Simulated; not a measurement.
**FeB2 under changes of volume**

One of the cells (8.123 Å³/atom); the others are scaled copies at fixed shape and fractional positions:

```xyz
3
Lattice="3.0450 0.0000 0.0000 -1.5225 2.6370 0.0000 0.0000 0.0000 3.0350" Properties=species:S:1:pos:R:3 pbc="T T T"
Fe    0.0000    0.0000    0.0000
B     1.5225    0.8790    1.5175
B     0.0000    1.7580    1.5175
```

| Quantity | Value |
| --- | --- |
| Program | unnamed code |
| Functional | PBE |
| Potentials or basis | built-in PAW |
| Cutoff | 420 eV (not typed: the program's choice for these potentials) |
| k mesh | 10 × 10 × 9 |
| Occupations | fermi-dirac, width 0.05 eV |
| Spin | collinear spin, ferromagnetic start |
| Starting moments | [3.0, 0.0, 0.0] μB |

```tsv
volume (Å³/atom)	energy over the lowest point (meV/atom)	pressure (GPa)	moment (μB per cell)
7.636	0.00	-5.2	1.40
7.799	5.13	-6.4	1.91
7.961	12.98	-9.4	2.11
8.123	23.20	-11.6	2.33
8.286	?	?	?
8.448	51.73	-17.2	2.54
8.611	70.46	-19.9	2.60
```

Question: What does the run at 8.286 Å³/atom give?

Answer: Energy over the lowest point 35.95 meV/atom; pressure -14.4 GPa; moment 2.45 μB per cell.

Worked out: A Birch-Murnaghan fit of order 3 (a polynomial in V^(-2/3)) to the other rows has no minimum within the range. It gives 36.14 meV/atom at 8.286 Å³/atom, against the run's 35.95, and -dE/dV = -14.1 GPa, against -14.4. A parabola through the other rows of the moment, of slope 0.693 μB per Å³/atom there, gives 2.50 μB, against the run's 2.45.

Energies are extrapolated to zero smearing.

Caveats: a cell with one magnetic atom can't hold antiferromagnetic order, which such compounds often take.

Cost: 7 timed runs behind this (PBE single point; inputs of 3 atoms) needed 3.1 to 4.2 s of wall time each (median 3.5 s), on 2 threads of Arm Neoverse V1. Launch command: `dft run input.yaml --threads 2 --pin off --max-ram 5120MiB --backend cpu --events-out ev --progress --plain --runs-dir out`. The hosts were shared, and the program was a development build.
